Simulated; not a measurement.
Crystal: ScF3.

```
Sc F
1.0
     4.01245    0.00000    0.00000
     0.00000    4.01245    0.00000
     0.00000    0.00000    4.01245
Sc F
1 3
Direct
  0.00000 0.00000 0.00000
  0.00000 0.00000 0.50000
  0.00000 0.50000 0.00000
  0.50000 0.00000 0.00000
```

Base run:

- Program: an electronic-structure code
- Functional: r2SCAN
- Potentials or basis: built-in PAW
- Cutoff: 500 eV (not typed: the program's choice for these potentials)
- k mesh: 7 × 7 × 7
- Occupations: fermi-dirac, width 0.05 eV
- Spin: no spin polarisation
- Hubbard terms: Sc d U = 6 eV

Its results: band gap on the k mesh 8.40 eV, indirect (least direct gap 8.94 eV); pressure 6.2 GPa.

**Question.** The run is repeated on the same cell with these changes: hubbard terms from Sc d U = 6 eV to none; hubbard projectors from ortho-atomic (the default) to none. What comes out?

**Answer.** Band gap on the k mesh 7.09 eV, indirect (least direct gap 7.58 eV); pressure 1.4 GPa.

The U term pushes filled and empty states of the shell apart.

Caveats: odd divisions of the mesh miss points on the zone boundary, where band edges often lie, so the gap on the mesh can be too wide; the PAW data sets come from PBE, with cores solved anew for the run's functional, which leaves a small shift of forces and pressure; the density of states is complete only up to the lowest level of the last band computed.

A k mesh can miss the band edges.

Of two timed runs behind this (inputs of 4 atoms), the shorter needed 5.3 s of wall time and the longer 6.2 s, on 2 threads of Arm Neoverse V1. Launch command: `dft run input.yaml --threads 2 --pin off --max-ram 5632MiB --backend cpu --events-out ev --progress --plain --runs-dir out`. The hosts were shared, and the program was a development build.
